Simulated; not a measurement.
Crystal: TaTi.

```xyz
2
Lattice="1.6329 -2.2975 0.0000 1.6329 2.2975 0.0000 0.0000 0.0000 4.6841" Properties=species:S:1:pos:R:3 pbc="T T T"
Ta    0.0000    0.0000    0.0000
Ti    1.6329    0.0000    2.3421
```

The cell comes from a database or a generator and needn't be the stable form of this composition.

- Program: an electronic-structure code
- Task: single point
- Functional: PBEsol
- Potentials or basis: all-electron LAPW, scalar-relativistic
- Cutoff: 272 eV (chosen from the basis error)
- Basis error allowed: 0.001 eV/atom
- k mesh: 10 × 10 × 6
- Occupations: fermi-dirac, width 0.05 eV
- Spin: no spin polarisation

On this cell: pressure -4.4 GPa; largest force under 0.003 eV/Å; band gap on the k mesh none (metal or under the smearing width).

The same run follows on a disturbed copy (atoms moved at random, drawn with an rms of 0.05 Å):

```
Ta Ti
1.0
     1.63288   -2.29749    0.00000
     1.63288    2.29749    0.00000
     0.00000    0.00000    4.68413
Ta Ti
1 1
Direct
  0.01384 0.99945 0.99965
  0.50500 0.50297 0.50084
```

What changes?

The energy (extrapolated to zero smearing) moves by +0.0 meV/atom; pressure -4.4 GPa; largest force 0.034 eV/Å; band gap on the k mesh none (metal or under the smearing width).

Forces on the atoms (eV/Å):
```
Ta  -0.032 -0.001  0.010
Ti   0.032  0.001 -0.010
```

Stress tensor (GPa, compression positive):
```
-4.52  0.01 -0.01
 0.01 -3.29  0.00
-0.01  0.00 -5.33
```

Run times: of two timed runs behind this (PBEsol single point; inputs of 2 atoms), the shorter took 53 s of wall time and the longer 3.8 min, on one thread of Arm Neoverse V1. Launch command: `dft run input.yaml --threads 1 --pin off --max-ram 3072MiB --backend cpu --events-out ev --progress --plain --runs-dir out`. The hosts were shared, so the times are rough. The program was a development build.
